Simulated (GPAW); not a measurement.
Runs of GPAW 26.7.0 on Pd. It takes space group Fm-3m (No. 225, cubic). Conventional cell: a = 3.893 Å, b = 3.893 Å, c = 3.893 Å, α = 90.00°, β = 90.00°, γ = 90.00°. Around Pd (site symmetry m-3m) lie 12 Pd at 2.75 Å. 

```tsv
task	level	potentials or basis	cell	k mesh	smearing	band path	band points	optimizer	fmax	max steps	gap on the mesh (eV)	pressure (GPa)	V0 of scaled cells (Å³/atom)	B0 (GPa)
band structure	PBE	GPAW PAW data sets (gpaw-data 1.2.1), pw	as given	12 × 12 × 12	fermi-dirac 0.05 eV	GXWKGLUWLK,UX	80	-	-	-	-	6.9	-	-
relaxation of cell and atoms	RPBE+D4	the program's PAW data sets (release 1.2.1) made for this functional, pw	relaxed	12 × 12 × 12	fermi-dirac 0.05 eV	-	-	LBFGS	0.05 eV/Å	60	none	0.5	-	-
single point	PBE	GPAW PAW data sets (gpaw-data 1.2.1), pw	as given	12 × 12 × 12	gaussian 0.014 eV	-	-	-	-	-	none	6.9	-	-
equation of state	SOGGA	PAW data sets generated in the run's folder for this functional, pw	as given	9 × 9 × 9	fermi-dirac 0.05 eV	-	-	-	-	-	-	-	14.54	207
equation of state	WC	PAW data sets generated in the run's folder for this functional, pw	as given	9 × 9 × 9	fermi-dirac 0.05 eV	-	-	-	-	-	-	-	14.66	(a)
```

Alike in all rows: no spin polarisation; cutoff (eV) 600.

Problem. Fill in the values left out.

Solution. (a) 203.

Caveats: the real-space grid changes only in steps as the cell moves (some runs); pairwise dispersion overbinds metals, which lowers pressure and volume (some runs).

A k mesh can miss the band edges, and the runs leave out spin-orbit coupling on Pd.

A gap of «none» marks a metal or a gap under the smearing width.

Not every run made on this cell is shown here.

Wall time of the runs: PBE single point, 11 s; PBE band structure, 18 s; RPBE+D4 cell relaxation, 23 s; WC equation of state, 39 s; SOGGA equation of state, 43 s. They ran on one thread of AMD EPYC 7B13 (Zen 3) or Arm Neoverse V1. Each time covers all that its run computed. The hosts were shared with other jobs.
